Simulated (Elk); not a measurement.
An Elk run on Nb with settings drawn from a wide range, so not all are converged; totals and levels move with the basis, and no second program has checked them. Level of theory: DFT, PBE, all-electron APW+lo, Dirac cores, scalar-relativistic bands (Elk 11.2.3 with local patches). Elk's input is in atomic units.

Command: `OMP_NUM_THREADS=1 elk` The run took 28 s on 1 thread of Arm Neoverse N1, with other jobs on the host, peak memory 0.07 GiB.

```
tasks
  0
  110
  115
  195

xctype
  20

rgkmax
  5.5

gmaxvr
  14

lmaxapw
  12

lmaxo
  8

lmaxi
  2

nrmtscf
  2.5

nempty
  8

epspot
  1e-06

epsengy
  1e-05

maxscl
  60

swidth
  0.001

stype
  3

lradstp
  4

mixtype
  1

hmaxvr
  4

tforce
  .false.

sppath
  './'

avec
  -3.12330572781 3.12330572781 3.12330572781
  3.12330572781 -3.12330572781 3.12330572781
  3.12330572781 3.12330572781 -3.12330572781

atoms
  1
  'Nb.in'
  1
  0.000000000000 0.000000000000 0.000000000000   0.000 0.000 0.000

ngridk
  11 11 11
```

Muffin-tin radii in the species files: Nb 2.38 bohr.

The geometry is COD entry 4111969, unchecked; take it as a test cell. It differs from other determinations. The listed cell was then made from it by scaling, straining or moving an atom.

What does the run give?

It converged; total energy -3820.4061 Ha, charge error 0.0000 e; sphere charges Nb 38.55 e; gap none; Nb core levels 1s 18796.2, 2s 2625.5, 2p1/2 2409.1, 2p3/2 2313.3, 3s 435.0, 3p1/2 353.5, 3p3/2 338.0, 3d3/2 194.2, 3d5/2 191.3 eV below the Fermi level; 23 SCF iterations.
